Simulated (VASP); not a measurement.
# MgTe: convergence, self-consistent run

MgTe, Imm2 (no. 44), 2 atoms in the cell. PBEsol; PAW potentials Te, Mg (PBE set). VASP 6.6.1. The cell is changed on purpose: last atom moved by 0.04 Å along z, cell strained by +1.5% along z.

Wanted: energy within 2 meV/atom; forces within 0.01 eV/Å; stress within 0.2 GPa; levels at the zone centre within 0.01 eV.

What the run is for: all.

Caution: the series after EDIFF ran at its loose choice, so their scatter is partly unfinished convergence.

Levels at the zone centre: counted from the valence top at that point.

POSCAR:
```
MgTe
1.0
    0.0000000000      3.2319988239      3.2804788063
    3.2319988239      0.0000000000      3.2804788063
    3.2319988239      3.2319988239      0.0000000000
Te Mg
1 1
Direct
    0.2500000000      0.2500000000      0.2500000000
    0.0061881200      0.0061881200     -0.0061881200
```

The series start from Plane-wave cutoff (eV): 260; k-point mesh: 6 × 6 × 6; Precision mode (PREC): Accurate; Electronic threshold (eV): 1e-6; Bands in all (NBANDS): 14; Aspherical gradient terms in the spheres (LASPH): yes; Electronic algorithm: ALGO=Normal; Density mixing: defaults; Delay and inner steps: defaults. Each series keeps the choices made before it, and each single choice may use up half of a tolerance.

## Plane-wave cutoff (eV)

| Plane-wave cutoff (eV) | Energy less reference (meV/atom) | Forces, largest deviation (eV/Å) | Stress, largest deviation (GPa) | Levels at the zone centre, largest deviation (eV) | SCF iterations | Time (s) |
|---|---|---|---|---|---|---|
| 160 | 4.6 | 0.000 | 0.13 | 0.004 | 13 | 5.3 |
| 200 | 2.2 | 0.000 | 0.04 | 0.001 | 12 | 5.5 |
| 230 | 1.6 | 0.000 | 0.02 | 0.000 | 12 | 5.6 |
| 260 | 1.0 | 0.000 | 0.01 | 0.000 | 12 | 6.1 |
| 300 | 0.5 | 0.000 | 0.00 | 0.000 | 12 | 9.6 |
| 350 | 0.3 | 0.000 | 0.00 | 0.000 | 12 | 9.5 |
| 420 | 0.2 | 0.000 | 0.00 | 0.000 | 12 | 10 |
| 520 | 0.1 | 0.000 | 0.00 | 0.000 | 12 | 14 |
| 600 (reference) | 0.0 | 0.000 | 0.00 | 0.000 | 12 | 21 |

Chosen: 260, the loosest value from which every tighter one stays within half of the tolerance.

## k-point mesh

| k-point mesh | Energy less reference (meV/atom) | Forces, largest deviation (eV/Å) | Stress, largest deviation (GPa) | Levels at the zone centre, largest deviation (eV) | SCF iterations | Time (s) |
|---|---|---|---|---|---|---|
| 2 × 2 × 2 | 459.1 | 0.005 | 2.83 | 0.084 | 12 | 2.1 |
| 3 × 3 × 3 | 74.3 | 0.001 | 0.56 | 0.025 | 12 | 2.3 |
| 4 × 4 × 4 | 15.0 | 0.000 | 0.13 | 0.007 | 12 | 2.9 |
| 5 × 5 × 5 | 3.5 | 0.000 | 0.03 | 0.002 | 12 | 3.5 |
| 6 × 6 × 6 | 0.9 | 0.000 | 0.01 | 0.001 | 12 | 6.1 |
| 7 × 7 × 7 | 0.2 | 0.000 | 0.00 | 0.000 | 12 | 6.2 |
| 9 × 9 × 9 | 0.0 | 0.000 | 0.00 | 0.000 | 12 | 10 |
| 12 × 12 × 12 (reference) | 0.0 | 0.000 | 0.00 | 0.000 | 12 | 22 |

Chosen: 6 × 6 × 6.

## Precision mode (PREC)

| Precision mode (PREC) | Energy less reference (meV/atom) | Forces, largest deviation (eV/Å) | Stress, largest deviation (GPa) | Levels at the zone centre, largest deviation (eV) | SCF iterations | Time (s) |
|---|---|---|---|---|---|---|
| SingleN | -7.0 | 0.000 | 0.17 | 0.009 | 12 | 4.7 |
| Normal | 0.0 | 0.000 | 0.00 | 0.000 | 12 | 5.1 |
| Accurate (reference) | 0.0 | 0.000 | 0.00 | 0.000 | 12 | 6.1 |

Chosen: Normal.

## Electronic threshold (eV)

| Electronic threshold (eV) | Energy less reference (meV/atom) | Forces, largest deviation (eV/Å) | Stress, largest deviation (GPa) | Levels at the zone centre, largest deviation (eV) | SCF iterations | Time (s) |
|---|---|---|---|---|---|---|
| 0.001 | 0.0 | 0.000 | 0.02 | 0.005 | 9 | 3.9 |
| 0.0001 | 0.0 | 0.000 | 0.06 | 0.002 | 10 | 4.2 |
| 1e-5 | 0.0 | 0.000 | 0.00 | 0.000 | 11 | 4.4 |
| 1e-6 | 0.0 | 0.000 | 0.01 | 0.000 | 12 | 5.1 |
| 1e-7 | 0.0 | 0.000 | 0.00 | 0.000 | 13 | 5.1 |
| 1e-8 (reference) | 0.0 | 0.000 | 0.00 | 0.000 | 16 | 6.1 |

Chosen: 0.0001.

## Bands in all (NBANDS)

| Bands in all (NBANDS) | Energy less reference (meV/atom) | Forces, largest deviation (eV/Å) | Stress, largest deviation (GPa) | Levels at the zone centre, largest deviation (eV) | SCF iterations | Time (s) |
|---|---|---|---|---|---|---|
| 5 | 0.0 | 0.000 | 0.01 | 0.004 | 9 | 2.2 |
| 6 | 0.0 | 0.000 | 0.02 | 0.003 | 9 | 2.3 |
| 8 | 0.0 | 0.000 | 0.04 | 0.003 | 9 | 2.7 |
| 10 | 0.0 | 0.000 | 0.00 | 0.004 | 9 | 2.8 |
| 14 | 0.0 | 0.000 | 0.05 | 0.001 | 10 | 4.2 |
| 24 (reference) | 0.0 | 0.000 | 0.00 | 0.000 | 10 | 5.4 |

Chosen: 5.

## Aspherical gradient terms in the spheres (LASPH)

| Aspherical gradient terms in the spheres (LASPH) | Energy less reference (meV/atom) | Forces, largest deviation (eV/Å) | Stress, largest deviation (GPa) | Levels at the zone centre, largest deviation (eV) | SCF iterations | Time (s) |
|---|---|---|---|---|---|---|
| yes | 0.0 | 0.000 | 0.00 | 0.000 | 9 | 2.2 |
| no | 0.2 | 0.000 | 0.00 | 0.000 | 9 | 1.4 |

Chosen: yes; no would be accurate enough too and is faster here.

## Electronic algorithm

| Electronic algorithm | Energy less reference (meV/atom) | Forces, largest deviation (eV/Å) | Stress, largest deviation (GPa) | Levels at the zone centre, largest deviation (eV) | SCF iterations | Time (s) |
|---|---|---|---|---|---|---|
| ALGO=Normal | 0.0 | 0.000 | 0.00 | 0.000 | 9 | 2.2 |
| ALGO=Fast | 0.0 | 0.000 | 0.01 | 0.005 | 12 | 2.5 |
| ALGO=VeryFast (reports convergence, but is far off) | 0.0 | 0.000 | 0.05 | 3.162 | 17 | 2.6 |
| ALGO=All ISEARCH=1 | 0.0 | 0.000 | 0.00 | 0.005 | 11 | 3.0 |
| ALGO=All ISEARCH=0 | 0.0 | 0.000 | 0.00 | 0.005 | 11 | 3.5 |
| ALGO=Damped TIME=0.4 | 0.0 | 0.001 | 0.03 | 0.007 | 14 | 3.5 |
| ALGO=Damped TIME=0.1 | 0.0 | 0.000 | 0.00 | 0.002 | 23 | 5.3 |

Chosen: ALGO=Normal; no other choice that stays within half of the tolerance saves 30 % of the time.

All of these runs have EDIFF = 0.0001, as chosen above, so part of the differences may be unfinished self-consistency or another electronic state.

## Density mixing

| Density mixing | Energy less reference (meV/atom) | Forces, largest deviation (eV/Å) | Stress, largest deviation (GPa) | Levels at the zone centre, largest deviation (eV) | SCF iterations | Time (s) |
|---|---|---|---|---|---|---|
| defaults | 0.0 | 0.000 | 0.00 | 0.000 | 9 | 2.2 |
| AMIX=0.1 | 0.0 | 0.000 | 0.05 | 0.000 | 10 | 2.8 |
| INIMIX=0 | 0.0 | 0.000 | 0.02 | 0.003 | 9 | 2.7 |
| WC=0 | 0.0 | 0.000 | 0.01 | 0.001 | 10 | 2.9 |
| AMIX=0.4 AMIN=0.6 IMIX=2 | -0.5 | 0.001 | 0.92 | 0.026 | 13 | 3.6 |
| AMIX=0.2 | 0.0 | 0.000 | 0.02 | 0.001 | 9 | 2.8 |
| AMIX=0.6 | 0.0 | 0.000 | 0.01 | 0.002 | 9 | 2.5 |

Chosen: defaults.

All of these runs have EDIFF = 0.0001, as chosen above, so part of the differences may be unfinished self-consistency or another electronic state.

## Delay and inner steps

| Delay and inner steps | Energy less reference (meV/atom) | Forces, largest deviation (eV/Å) | Stress, largest deviation (GPa) | Levels at the zone centre, largest deviation (eV) | SCF iterations | Time (s) |
|---|---|---|---|---|---|---|
| defaults | 0.0 | 0.000 | 0.00 | 0.000 | 9 | 2.2 |
| NELMDL=-2 | 0.0 | 0.000 | 0.02 | 0.002 | 8 | 2.6 |
| NELMDL=-8 | 0.0 | 0.000 | 0.00 | 0.000 | 12 | 2.7 |
| NELMDL=-12 | 0.0 | 0.000 | 0.00 | 0.000 | 16 | 3.0 |
| NRMM=2 | 0.0 | 0.000 | 0.02 | 0.000 | 9 | 2.5 |
| NRMM=6 | 0.0 | 0.000 | 0.00 | 0.000 | 9 | 2.6 |
| WEIMIN=0.001 | 0.0 | 0.000 | 0.00 | 0.000 | 9 | 2.5 |

Chosen: defaults.

## All choices together

| Input | Energy less reference (meV/atom) | Forces, largest deviation (eV/Å) | Stress, largest deviation (GPa) | Levels at the zone centre, largest deviation (eV) | Time (s) |
|---|---|---|---|---|---|
| the program's defaults (naive) | 17.3 | 0.005 | 0.11 | 0.011 | 0.8 |
| chosen settings | 2.0 | 0.000 | 0.00 | 0.005 | 2.2 |
| reference settings throughout | 0.0 | 0.000 | 0.00 | 0.000 | 260 |

The tolerance is met.

Values of the reference run: Forces: 0, 0, 0.162, 0, 0, -0.162 eV/Å; Stress: -0.7906, 0.4446, 0, 0.4446, -0.7906, 0, 0, 0, -1.043 GPa; Levels at the zone centre: -0.0877, 0, 2.173 eV from the valence top at Gamma.

## The input

INCAR:
```
ALGO = Normal ; EDIFF = 1E-4
EFERMI = MIDGAP ; ENCUT = 260
GGA = PS ; GGA_COMPAT = False
ISIF = 2 ; ISMEAR = 0
LASPH = True ; LCHARG = False
LREAL = False ; LWAVE = False
NBANDS = 5 ; NELM = 120
PREC = Normal ; SIGMA = 0.03
```

KPOINTS:
```
Automatic mesh
0
Gamma
  6 6 6
  0 0 0
```

Commands:
```
cat potpaw_PBE.64/Te/POTCAR potpaw_PBE.64/Mg/POTCAR > POTCAR
mpirun -np 1 vasp_std > vasp.out
```

The chosen input took VASP 6.6.1 2.2 s on 1 core (Intel Xeon 6975P-C (Granite Rapids)), a shared host.

## An input that fails: cutoff far too low

It runs to its end, but against the unchanged starting input it is off by 36.0 meV/atom in the energy, 0.008 eV/Å in the forces, 4.34 GPa in the stress, 0.103 eV in the levels at the zone centre.

Changes against the starting input:
```
- NELM = 120
- ENCUT = 260
+ NELM = 94
+ ENCUT = 70
```
